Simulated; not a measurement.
A plane-wave DFT run (scalar-relativistic PAW potentials unless the input names others): input and command.

```yaml
crystal:
  lattice:
    - [4.59361318, 0.0, 0.0]
    - [0.0, 4.59361318, 0.0]
    - [0.0, 0.0, 4.59361318]
  atoms:
    - { symbol: Sr, position: [0.125, 0.125, 0.125] }
    - { symbol: Sr, position: [0.625, 0.375, 0.875] }
    - { symbol: Sr, position: [0.375, 0.875, 0.625] }
    - { symbol: Sr, position: [0.875, 0.625, 0.375] }
    - { symbol: Si, position: [0.4225546519, 0.4225546519, 0.4225546519] }
    - { symbol: Si, position: [0.3274453481, 0.6725546519, 0.1725546519] }
    - { symbol: Si, position: [0.0774453481, 0.5774453481, 0.9225546519] }
    - { symbol: Si, position: [0.1725546519, 0.3274453481, 0.6725546519] }
    - { symbol: Si, position: [0.9225546519, 0.0774453481, 0.5774453481] }
    - { symbol: Si, position: [0.8274453481, 0.8274453481, 0.8274453481] }
    - { symbol: Si, position: [0.5774453481, 0.9225546519, 0.0774453481] }
    - { symbol: Si, position: [0.6725546519, 0.1725546519, 0.3274453481] }
basis:
  ecutwfc: 420
kpoints:
  mp_grid: { grid: [6, 6, 6] }
hamiltonian:
  xc: pbe
scf:
  occupations: { method: gaussian, width: 0.1 }
  max_iter: 50
output:
  forces: true
  eigenvalues: true
  stress: true
```

```bash
dft run input.yaml --threads 1 --pin off --max-ram 2560MiB --backend cpu --events-out ev --progress --plain --runs-dir out
```

Abridged log:
```
Basis set: ecut = 420 eV, 1863 PW (Γ), exchange–correlation on 64×64×64 points (8 copies of the dense FFT grid, shifted against one another)
Bands: 48, of which v1, the nominal top of the filled ones, is band 36 counted from 1 (35 counted from 0)
Symmetry: 24 space group operations
k-points: 20 of 216
SCF iter   1: F=—  HF=-19147.843431 eV  |F-HF|=—  |Δ(HF+E_count)|=         —  Δρ=7.04e-2  dr2=8.00e0  ethr=1.77e-3  ⟨swp⟩=10.8  Hψ=5686  notcnv=0  defer=10
SCF iter   2: F=—  HF=-19145.821704 eV  |F-HF|=—  |Δ(HF+E_count)|=    2.02e0  Δρ=3.38e-2  dr2=1.88e0  ethr=1.77e-3  ⟨swp⟩=3.0  Hψ=1811  notcnv=0  defer=98
SCF iter   3: F=—  HF=-19145.251260 eV  |F-HF|=—  |Δ(HF+E_count)|=   5.70e-1  Δρ=5.04e-3  dr2=1.01e-2  ethr=1.77e-3  ⟨swp⟩=3.5  Hψ=1691  notcnv=0  defer=98
SCF iter   4: F=—  HF=-19145.252034 eV  |F-HF|=—  |Δ(HF+E_count)|=   7.74e-4  Δρ=6.90e-4  dr2=3.39e-4  ethr=1.40e-5  ⟨swp⟩=2.1  Hψ=1811  notcnv=0  defer=92
SCF iter   5: F=—  HF=-19145.252011 eV  |F-HF|=—  |Δ(HF+E_count)|=   2.25e-5  Δρ=1.15e-4  dr2=7.39e-6  ethr=4.71e-7  ⟨swp⟩=2.2  Hψ=1309  notcnv=0  defer=92
SCF iter   6: F=—  HF=-19145.251184 eV  |F-HF|=—  |Δ(HF+E_count)|=   8.28e-4  Δρ=1.86e-5  dr2=2.46e-7  ethr=1.03e-8  ⟨swp⟩=2.0  Hψ=1540  notcnv=0  defer=92
SCF iter   7: F=-19145.251183 eV  HF=-19145.251184 eV  |F-HF|=1.00e-8  |Δ(HF+E_count)|=   3.50e-8  Δρ=3.86e-6  dr2=1.60e-8  ethr=1.39e-10  ⟨swp⟩=14.0  Hψ=5384  notcnv=0
SCF 1 converged in 7 iterations: F = -19145.251183 eV  dr2 = 1.60e-8
SCF converged after 7 iterations
Free energy (F): -19145.251183 eV
Harris-Foulkes:  -19145.251184 eV  (|F-HF|=1.00e-8)
Internal energy: -19145.216453 eV  (E = F + TS)
E sigma→0 (E₀):  -19145.233818 eV
Entropy (-TS):   -0.034731 eV (-2.894 meV/atom)
Fermi energy:    26.186333 eV
--- Forces (eV/Å), atoms counted from 1 ---
  atom   1  Sr     0.00000000     0.00000000     0.00000000
  atom   2  Sr     0.00000000     0.00000000     0.00000000
  atom   3  Sr     0.00000000     0.00000000     0.00000000
  atom   4  Sr     0.00000000     0.00000000     0.00000000
  atom   5  Si     2.96039631     2.96039631     2.96039631
  atom   6  Si    -2.96039631     2.96039631     2.96039631
  atom   7  Si    -2.96039631    -2.96039631     2.96039631
  atom   8  Si     2.96039631    -2.96039631     2.96039631
  atom   9  Si     2.96039631    -2.96039631    -2.96039631
  atom  10  Si    -2.96039631    -2.96039631    -2.96039631
  atom  11  Si    -2.96039631     2.96039631    -2.96039631
  atom  12  Si     2.96039631     2.96039631    -2.96039631
--- Stress (GPa, compression-positive) ---
      487.822067       0.000000       0.000000
        0.000000     487.822067       0.000000
        0.000000       0.000000     487.822067
  P = ⅓ Tr σ = 487.8221 GPa (4878.221 kbar)
```

Question: The run was meant for a cell not far from equilibrium. What is wrong with this input?

Answer: The fault is a lattice far too small (lattice vectors times 0.700). Setting it back cures it. The run converged all the same, with an energy at zero smearing 10.2 eV/atom above the reference's, pressure 487.82 GPa, largest force 5.128 eV/Å, no gap on the mesh, so convergence alone doesn't show that an input is right. A reference run of the cell with lattice vectors 6.5623 0.0000 0.0000; 0.0000 6.5623 0.0000; 0.0000 0.0000 6.5623 Å and the atoms in their places converged, and the end of its own relaxation has pressure 0.00 GPa, largest force 0.001 eV/Å, no gap on the mesh.

Time: 9.7 s on 1 thread of Arm Neoverse V2, with other jobs on the host, peak memory 0.32 GiB.